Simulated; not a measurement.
# CoO (I4/mmm): notebook

The runs below take CoO through density of states, computed Hubbard U, with r2SCAN+U, PBE+U.

All numbers are computed with an electronic-structure code; they aren't measurements. Logs are shortened: lines on timing, memory, paths and dates and some standing lists are left out, and cuts for length are marked.

### Step 1. The structure

It takes space group I4/mmm (No. 139, tetragonal). Conventional cell: a = 3.016 Å, b = 3.016 Å, c = 4.214 Å, α = 90.00°, β = 90.00°, γ = 90.00°. Co (site symmetry 4/mmm) has 6 O at 2.11 to 2.13 Å as nearest neighbours. Around O (site symmetry 4/mmm) lie 6 Co at 2.11 to 2.13 Å.

### Step 2. Density of states, r2SCAN+U, collinear spin, ferromagnetic start

input.yaml

```yaml
crystal:
  lattice:
    - [-1.508, 1.508, 2.1072475377]
    - [1.508, -1.508, 2.1072475377]
    - [1.508, 1.508, -2.1072475377]
  atoms:
    - { symbol: Co, spin: 2.0, position_ang: [0.0, 0.0, 0.0] }
    - { symbol: O, position_ang: [0.0, 0.0, 2.107247538] }
hamiltonian:
  xc: r2scan
  pseudopotentials: { kind: paw, source: dft }
  hubbard: { sites: [{ species: Co, l: d, u_eff: 5.0 }] }
magnetization:
  spin_polarized: true
kpoints:
  mp_grid: { grid: [12, 12, 12] }
scf:
  occupations: { method: methfessel_paxton, width: 0.1 }
  n_extra_bands: 6
output:
  forces: true
  stress: true
  eigenvalues: true
  dos: { projected: false, de: 0.05, nscf_kmesh: { grid: [18, 18, 18] } }
```

Potentials or basis: built-in PAW earlier set.

Run with:

```sh
$ dft run input.yaml --threads 1 --pin off --max-ram 2560MiB --backend cpu --events-out ev --progress --plain --runs-dir out
```

Standard output:

```text
Warning: RAYON_NUM_THREADS=1 ignored (pool sized by the plan → 1); use --threads N
Co: projections on atomic orbitals take those of the free atom [Ne] 3s2 3p6 3d7 4s2, of charge +0.00 (hamiltonian.pseudopotentials.projection_atoms); the dataset's partial waves leave at most 3.4e-8 of an orbital's norm unspanned inside its sphere
O: projections on atomic orbitals take those of the free atom [He] 2s2 2p4, of charge +0.00 (hamiltonian.pseudopotentials.projection_atoms); the dataset's partial waves leave at most 3.8e-11 of an orbital's norm unspanned inside its sphere
scf.n_extra_bands = 6 over 12 filled bands (N_el = 23.0): the run solves 18 bands
Engine: dft, x86_64-unknown-linux-gnu
Pseudopotentials: kind: paw
Pseudopotential: Co, paw, valence charge 17, recommended cutoff 900 eV (normal), Co.paw
Pseudopotential: O, paw, valence charge 6, recommended cutoff 1050 eV (meta_gga), O.paw
Functional definition: r2SCAN
  parameter k0 = 0.174
  parameter k1 = 0.065
  parameter a1 = 4.9479
  exchange = r2scan_x(k0 = k0, k1 = k1, a1 = a1)
  correlation = r2scan_c
Crystal: 2 atoms, lattice volume = 19.168 Å³
Basis set: ecut = 1050 eV, 1459 PW (Γ), exchange–correlation on 144×144×144 points (64 copies of the dense FFT grid, shifted against one another)
Bands: 18, of which v1, the nominal top of the filled ones, is band 12 counted from 1 (11 counted from 0)
Symmetry: 16 space group operations
Space group: I4/mmm (ITA 139), of the structure as read, at distance tolerance 2.7e-5 Å
Magnetic group: BNS 139.531 (UNI 1191), of the structure as read, at distance tolerance 2.7e-5 Å
k-points: 163 of 1728
Non-local potential: Co, projectors of the file, l = 0: 3, l = 1: 3, l = 2: 3, l = 3: 2, l = 4: 1
Non-local potential: O, projectors of the file, l = 0: 2, l = 1: 2, l = 2: 1
PAW form: soft (Blöchl's): semilocal exchange-correlation on the pseudo side does not see the compensation charge
PAW frozen core: Co, regenerated for the run's functional (the file was generated under x = pbe(κ = 0.804, μ = 0.2195149727645171), c = pbe(β = 0.06672455060314922))
PAW frozen core: O, regenerated for the run's functional (the file was generated under x = pbe(κ = 0.804, μ = 0.2195149727645171), c = pbe(β = 0.06672455060314922))
PAW one-centre angular grid: Co, 590 points (default); XC on 185 of its mesh's 805 points in the sphere
PAW one-centre angular grid: O, 302 points (default); XC on 160 Gauss nodes
Initial density: superposition of atomic densities (chi_scale 0.1, normalization cell, long waves kept (reshape's long-wave potential 0.00 eV rms))
Starting moments: Σ|m| = 2 μB on 1 of 2 sites
Initial wavefunctions: pseudopotential atomic-orbital guess
Functional: x = r2scan, c = r2scan; τ floored in thin density (d = 2e-4 eV/Å³)
SCF iter   1: F=—  HF=-5697.945651 eV  |F-HF|=—  |Δ(HF+E_count)|=         —  Δρ=2.56e-1 (↑1.58e-1 ↓2.56e-1)  dr2=2.91e1  dr2_τ=1.17e0  dr2_m=5.47e-1  M=1.339 μB ∫|m|=1.339 μB  β_m=0.30  ethr=3.10e-3  ⟨swp⟩=4.1  Hψ=24415  notcnv=0
[... 35 lines left out ...]
SCF iter   2: F=-5698.984773 eV  HF=-5698.984773 eV  |F-HF|=4.19e-9  |Δ(HF+E_count)|=   3.28e-9  Δρ=9.61e-7 (↑9.61e-7 ↓8.94e-7)  dr2=1.65e-10  dr2_τ=5.36e-11  dr2_m=9.73e-12  M=3.000 μB ∫|m|=3.001 μB  ethr=1.68e-12  ⟨swp⟩=2.7  Hψ=13119  notcnv=0
SCF 2 converged in 2 iterations: F = -5698.984773 eV  dr2 = 1.65e-10
Symmetry: 4 space group operations
k-points: 476 of 1728
Initial wavefunctions: those read from a saved state, or passed on in memory by an earlier step or the calling program
iter 1 solved again at ethr=1.00e-12 eV; its pass at ethr=4.35e-6 eV (dr2=1.65e-10 eV) is discarded
SCF iter   1: F=—  HF=-5698.984773 eV  |F-HF|=—  |Δ(HF+E_count)|=         —  Δρ=9.61e-7 (↑9.61e-7 ↓8.94e-7)  dr2=1.65e-10  dr2_τ=5.36e-11  dr2_m=9.75e-12  M=3.000 μB ∫|m|=3.001 μB  ethr=1.00e-12  ⟨swp⟩=1.0  Hψ=98561  notcnv=0
SCF iter   2: F=-5698.984773 eV  HF=-5698.984773 eV  |F-HF|=2.27e-11  |Δ(HF+E_count)|=   4.48e-9  Δρ=7.68e-7 (↑7.68e-7 ↓7.67e-7)  dr2=2.58e-11  dr2_τ=1.77e-11  dr2_m=9.23e-11  M=3.000 μB ∫|m|=3.001 μB  ethr=1.00e-12  ⟨swp⟩=1.0  Hψ=81787  notcnv=0
SCF 3 converged in 2 iterations: F = -5698.984773 eV  dr2 = 2.58e-11
this state was not tested for a lower state beside it, because cold or Methfessel-Paxton smearing, or corrected tetrahedra, fill the levels in a way that the test cannot read (fill_not_monotonic; see scf.lower_state_search)
NSCF: frozen V_eff on 480 k-points
SCF converged after 19 iterations
Magnetization: 3.0000 μB (13.0000 up, 10.0000 down)
Absolute magnetization: 3.0010 μB (∫|ρ↑−ρ↓|, with the PAW one-centre terms)
Spin contamination: 0.0035 ħ² per cell (⟨S²⟩ above its minimum at these occupations)
Per-site moments (μB) at R_I (Å): [(2.661432751385609, 0.86923960930125), (0.1758844010900236, 0.86923960930125)]
Free energy (F): -5698.984772 eV
Harris-Foulkes:  -5698.984772 eV  (|F-HF|=7.51e-9)
Internal energy: -5698.984772 eV  (E = F + TS)
E sigma→0 (E₀):  -5698.984772 eV
Fermi energy:    14.220948 eV
Step filling:    the computed levels leave a gap of 1.5816 eV = 15.8 smearing widths at the electron count; against every level under it full and every level over it empty, smearing changes F+E_penalty+E_count by +2.23e-29 meV and its σ→0 estimate by -6.79e-28 meV
--- Per-component energies (eV) ---
  E_band       = -342.280736
  E_kinetic    = 930.982335
  E_local      = -3907.629539  (includes V_loc(G=0)·N_el)
  E_nonlocal   = 682.107581
  E_hartree    = 1257.841550
  E_xc         = -253.616181
  E_vxc        = -377.111476  (∫ρ·V_xc dr)
  E_hubbard    = 0.557736  (on-site DFT+U / exact-exchange correction)
  E_vhub       = -16.922084  (the Hubbard potential's part of the band-sum identity)
  E_paw        = -1506.900977  (= ΣΔE_a)
  E_vpaw       = -198.952553  (= ΣTr[D̂ρ^β])
  E_aug_tail   = -0.000026  (compensation charges beyond the density's cutoff)
  E_vtau       = 29.562251  (kinetic-family band-sum trace: ∫τ·v_τ [+ j·A + Jᵃ·Aᵃ] dr)
  E_ewald      = -2901.991429
  E_core_change = -0.335822  (= ΣΔE_core)
  E_smearing   = 0.000000  (= −TS)
  E_closure    = 0.000000  (closes the sum)
  Σ components = -5698.984772   (vs F -5698.984772, Δ=0.00e0)
--- Forces (eV/Å), atoms counted from 1 ---
  atom   1  Co     0.00000000    -0.00000000     0.00000000
  atom   2  O      0.00000000    -0.00000000     0.00000000
  max |Σ_I F_I| component: 7.44e-28 eV/Å
--- Stress (GPa, compression-positive) ---
        0.800813       0.000000       0.000000
        0.000000       0.800813      -0.000000
        0.000000      -0.000000      18.764638
  P = ⅓ Tr σ = 6.7888 GPa (67.888 kbar)
--- Band table (eV; the first three rows and the last of 326) ---
  k-point 0 ↑: bands = ["-87.1036", "-49.5461", "-49.5461", "-47.6848", "-6.8700", "6.6110", "7.0149", "7.8080", "8.4871", "8.4871", "11.1622", "11.1622", "11.3339", "15.5719", "31.5535", "32.2994", "33.0346", "33.0346"]
  k-point 1 ↑: bands = ["-87.1032", "-49.5483", "-49.5470", "-47.6858", "-6.7748", "6.6219", "6.7729", "7.7470", "8.4300", "8.4667", "11.0439", "11.1478", "11.3660", "16.2772", "30.1749", "31.6596", "32.4340", "33.6637"]
  k-point 2 ↑: bands = ["-87.1024", "-49.5542", "-49.5493", "-47.6885", "-6.5283", "6.1919", "6.6752", "7.7284", "8.2753", "8.4537", "10.8385", "11.0638", "11.3884", "17.8532", "28.7114", "30.1641", "30.7717", "31.5611"]
  k-point 162 ↓: bands = ["-82.4389", "-44.5765", "-44.5765", "-44.2390", "-5.0200", "7.7627", "10.2346", "10.2346", "11.1665", "11.1665", "15.0073", "16.7870", "19.2440", "21.6886", "25.6858", "27.3862", "31.7945", "31.7945"]
Occupation matrices written to <dir>
```

dos.tsv:

```text
# E-E_F[eV]	g_bin_mean(E)[states/eV]	N(E)	g_bin_mean_up(E)	g_bin_mean_dn(E)	N_up(E)	N_dn(E)
# format = dft-dos/2
# fermi_ev = 14.220940
# fermi_mp_grid = 18 18 18
# fermi_mp_shift = 0 0 0
# nscf_kmesh_grid = 18 18 18
# nscf_kmesh_shift = 0 0 0
# g_bin_mean(E): the states in a bin one row spacing wide, centred on E, divided by that spacing. States that the method places at a single energy (under output.dos.method: tetrahedron, those of a tetrahedron whose four corners have one energy) are counted whole in the row whose bin holds that energy (on the edge of two bins, in the lower row). The sum of g_bin_mean over a run of rows, times the row spacing, is the number of states from half a spacing under the first of them to half a spacing over the last (a plain sum, not the trapezoid rule).
-101.824491	0.000000e0	0.000000e0	0.000000e0	0.000000e0	0.000000e0	0.000000e0
-101.774491	0.000000e0	0.000000e0	0.000000e0	0.000000e0	0.000000e0	0.000000e0
-101.724491	0.000000e0	0.000000e0	0.000000e0	0.000000e0	0.000000e0	0.000000e0
-101.674491	0.000000e0	0.000000e0	0.000000e0	0.000000e0	0.000000e0	0.000000e0
-101.624491	0.000000e0	0.000000e0	0.000000e0	0.000000e0	0.000000e0	0.000000e0
-101.574491	0.000000e0	0.000000e0	0.000000e0	0.000000e0	0.000000e0	0.000000e0
[... 2512 lines left out ...]
24.075509	0.000000e0	3.600000e1	0.000000e0	0.000000e0	1.800000e1	1.800000e1
24.125509	0.000000e0	3.600000e1	0.000000e0	0.000000e0	1.800000e1	1.800000e1
```

occupation_matrices:

```text
# The occupation matrices of the corrected shells as a run of the program 0.0.0 ended. An entry of
# hamiltonian.hubbard.sites starts from them by `starting_ns: <path of this file>`, where that key's refused
# combinations let it.
# Free energy -5698.984772 eV.
# projection_atom_Co: [Ne] 3s2 3p6 3d7 4s2
[... 23 lines left out ...]
  site0_d_down:
    matrix:
      - [0.082945455785649, 3.2526065174565133e-19, -1.0842021724855044e-19, -4.065758146820642e-18, -2.439454888092385e-19]
      - [3.2526065174565133e-19, 0.9970632343644673, -5.421010862427522e-20, -4.0657581468206416e-20, -2.168404344971009e-19]
      - [-1.0842021724855044e-19, -5.421010862427522e-20, 0.9970632343644673, 4.0657581468206416e-20, 0.0]
      - [-4.065758146820642e-18, -4.0657581468206416e-20, 4.0657581468206416e-20, 0.0318963246964643, 0.0]
      - [-2.439454888092385e-19, -2.168404344971009e-19, 0.0, 0.0, 0.11476929083013643]
```

It took 1.7 min on 1 thread of Intel Xeon 6975P-C (Granite Rapids), shared host; peak memory 1.4 GiB.

What came out:

```
Free energy            : -5698.9848 eV
Pressure               : 6.8 GPa
Band gap on the k mesh : 1.58 eV, indirect (least direct gap 3.49 eV)
Net moment             : 3.00 μB per cell
Absolute moment        : 3.00 μB per cell
Site moments           : Co +2.66; O +0.18 μB
```

Stress tensor (GPa, compression positive):
```
 0.80  0.00  0.00
 0.00  0.80  0.00
 0.00  0.00 18.76
```

Levels at points of the mesh, in eV from the valence-band top:
Spin up:
```
              k point  band 10  band 11  band 12  band 13  band 14  band 15  band 16  band 17
   (0.00, 0.00, 0.00)    -4.94    -2.26    -2.26    -2.09     2.15    18.13    18.87    19.61
  (0.00, 0.00, -0.50)    -4.88    -3.92    -3.56    -3.38     7.04    11.37    12.96    17.14
  (0.00, -0.50, 0.00)    -4.33    -3.17    -0.35     0.00     6.23    10.95    14.59    14.96
(-0.50, -0.50, -0.50)    -3.93    -3.93    -3.60    -3.60     6.90    11.74    12.10    17.38
```
Spin down:
```
              k point  band 7  band 8  band 9  band 10  band 11  band 12  band 13  band 14
   (0.00, 0.00, 0.00)   -3.44   -1.82   -1.82    -1.75     2.84     2.93     3.00     4.93
  (0.00, 0.00, -0.50)   -4.42   -3.12   -3.07    -2.25     3.60     4.23     5.58     8.26
  (0.00, -0.50, 0.00)   -4.13   -3.31   -1.84    -1.64     3.94     5.13     6.81     7.13
(-0.50, -0.50, -0.50)   -3.19   -3.19   -2.26    -2.26     1.58     3.36     5.82     8.26
```

States per cell in windows of 1 eV (zero at the valence-band top; states under -8 eV left out):
| from (eV) | up | down |
| --- | --- | --- |
| -8.0 | 1.70 | 0.04 |
| -7.0 | 1.03 | 0.42 |
| -6.0 | 1.20 | 0.63 |
| -5.0 | 0.93 | 0.72 |
| -4.0 | 1.14 | 1.13 |
| -3.0 | 0.72 | 1.03 |
| -2.0 | 0.70 | 1.02 |
| -1.0 | 0.43 | 0.00 |
| 0.0 | 0.00 | 0.00 |
| 1.0 | 0.00 | 0.02 |
| 2.0 | 0.01 | 0.16 |
| 3.0 | 0.02 | 1.17 |
| 4.0 | 0.04 | 0.71 |
| 5.0 | 0.08 | 0.50 |
| 6.0 | 0.18 | 0.58 |
| 7.0 | 0.30 | 0.18 |

Eigenvalues of the final occupation matrices:
```tsv
site	spin	trace	eigenvalues
site 1	1	4.99	1.00 1.00 1.00 1.00 1.00
site 1	2	2.22	0.03 0.08 0.11 1.00 1.00
```

Caveat: the magnetic or orbital state may not be the lowest; a cell with one magnetic atom can't hold antiferromagnetic order, which such compounds often take; the PAW data sets come from PBE, with cores solved anew for the run's functional, which leaves a small shift of forces and pressure.

(Part 1 of 2 ends here.)
